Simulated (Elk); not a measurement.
Crystal: Cl.

```
Cl
1.0
     3.14500   -2.25000    0.00000
     3.14500    2.25000    0.00000
     0.00000    0.00000    8.21000
Cl
4
Direct
  0.37000 0.63000 0.40000
  0.13000 0.87000 0.90000
  0.63000 0.37000 0.60000
  0.87000 0.13000 0.10000
```

Base run:

| Item | Value |
| --- | --- |
| Program | Elk 11.2.3 (patched build) |
| Functional | PBEsol |
| Potentials or basis | APW+lo |
| rgkmax | 8 |
| k mesh | 7 × 7 × 4 |
| Occupations | fermi-dirac, width 0.05 eV |
| Spin | no spin polarisation |

Its results: band gap on the k mesh 2.42 eV, indirect (least direct gap 2.47 eV).

After a change of settings the same cell gave: band gap on the k mesh 3.88 eV, indirect (least direct gap 3.93 eV). Which change was it?
A. functional from PBEsol to TB-mBJ
B. functional from PBEsol to LDA
C. functional from PBEsol to PBE

A.

Caveats: this is a model potential without an energy functional, so only levels have meaning (some runs).

Not every run made on this cell is shown here.

Wall times with 4 atoms in the input: LDA band structure, 3.6 min; PBEsol band structure, 3.6 min; PBE band structure, 3.6 min; TB-mBJ band structure, 7 min. They ran on 8 threads of Intel Xeon at 2.5 GHz (Skylake/Cascade Lake). This isn't a like-for-like benchmark. The hosts were shared with other jobs, which can slow a run.
